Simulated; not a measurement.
**Cu3Sn (Fm-3m) under several functionals**

Plane-wave DFT with scalar-relativistic PAW potentials. The same structure was relaxed (cell and atoms, symmetry kept) in separate runs at each level. Whether it is the stable form of this composition wasn't checked. No spin polarisation.

```tsv
level	cutoff (eV)	k mesh	V (Å³/atom)	a (Å)	B0 (GPa)
PBEsol	420	12×12×12	13.855	6.052	130
r2SCAN	500	12×12×12	14.056	6.081	126
PBE	420	12×12×12	14.652	6.166	–
```

Problem. Where does LDA (420 eV, k mesh 12×12×12) fall?

Solution. V (Å³/atom) 13.368, a (Å) 5.980. Its volume is the smallest of the set. The usual order of volumes, LDA < PBEsol < PBE, holds here (13.368, 13.855, 14.652 Å³/atom). As a rule LDA overbinds; PBEsol, built on the gradient expansion of slowly varying densities, lies between LDA and PBE; PBE's stronger gradient term for exchange weakens bonds. r2SCAN lies 4.1 % under PBE in volume. B0 goes from 130.0 to 126.3 GPa as the volume grows by 1.5 %; on one curve with B' = 5.3 the volume alone, B ∝ V^(−B'), would give 120.5 GPa, and the rest of the difference is the functional's own stiffness.

Time and hardware: 12 of the runs behind this (inputs of 4 atoms) needed 7.3 to 85 s of wall time each (median 20 s), on one thread of various Arm Neoverse and Intel Xeon processors. The hosts were shared with other jobs. The program was a development build.
